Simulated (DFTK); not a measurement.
MgTe under changes of volume

One of the cells (26.262 Å³/atom); the others are scaled copies at fixed shape and fractional positions:

```
CELL_PARAMETERS angstrom
0.00000 2.97240 2.97240
2.97240 0.00000 2.97240
2.97240 2.97240 0.00000
ATOMIC_POSITIONS crystal
Te 0.50000 0.50000 0.50000
Mg 0.00000 0.00000 0.00000
```

The cell comes from a database or a generator and needn't be the stable form of this composition.

| Item | Value |
| --- | --- |
| Program | DFTK 0.8.2 |
| Functional | PBEsol |
| Potentials or basis | dojo.nc.sr.pbesol.v0_4_1.standard.upf (PBEsol) |
| Cutoff | 1143 eV |
| k mesh | 8 × 8 × 8 |
| Occupations | fermi-dirac, width 0.05 eV |
| Spin | no spin polarisation |

```tsv
volume (Å³/atom)	energy over the lowest point (meV/atom)	pressure (GPa)	gap on the mesh (eV)
24.686	7.76	2.3	0.47
25.211	2.00	1.1	0.46
25.736	0.00	0.1	0.45
26.262	?	?	?
26.787	5.73	-1.8	0.43
27.312	12.83	-2.6	0.42
27.837	22.38	-3.3	0.41
```

Q: What does the run at 26.262 Å³/atom give?

A: Energy over the lowest point 1.35 meV/atom; pressure -0.9 GPa; gap on the mesh 0.44 eV.

Worked out: A Birch-Murnaghan fit of order 3 (a polynomial in V^(-2/3)) to the other rows has its minimum at 25.78 Å³/atom with B0 = V·E''(V) = 50 GPa and B' = 4.2. It gives 1.35 meV/atom at 26.262 Å³/atom, against the run's 1.35, and -dE/dV = -0.9 GPa, against -0.9. A straight line through the other rows of the gap, of slope -0.499 eV per unit of ln V, gives 0.44 eV, against the run's 0.44.

Energies are extrapolated to zero smearing.

Caveats: spin-orbit coupling is left out, which moves the levels of the heavy elements.

A mesh can miss the band edges.

Time and hardware: 7 timed runs behind this (PBEsol single point; inputs of 2 atoms) needed 61 to 74 s of wall time each (median 71 s), on one thread of Intel Xeon Platinum 8488C (Sapphire Rapids). Launch command: `julia --threads=1 run.jl`. The hosts were shared with other jobs.
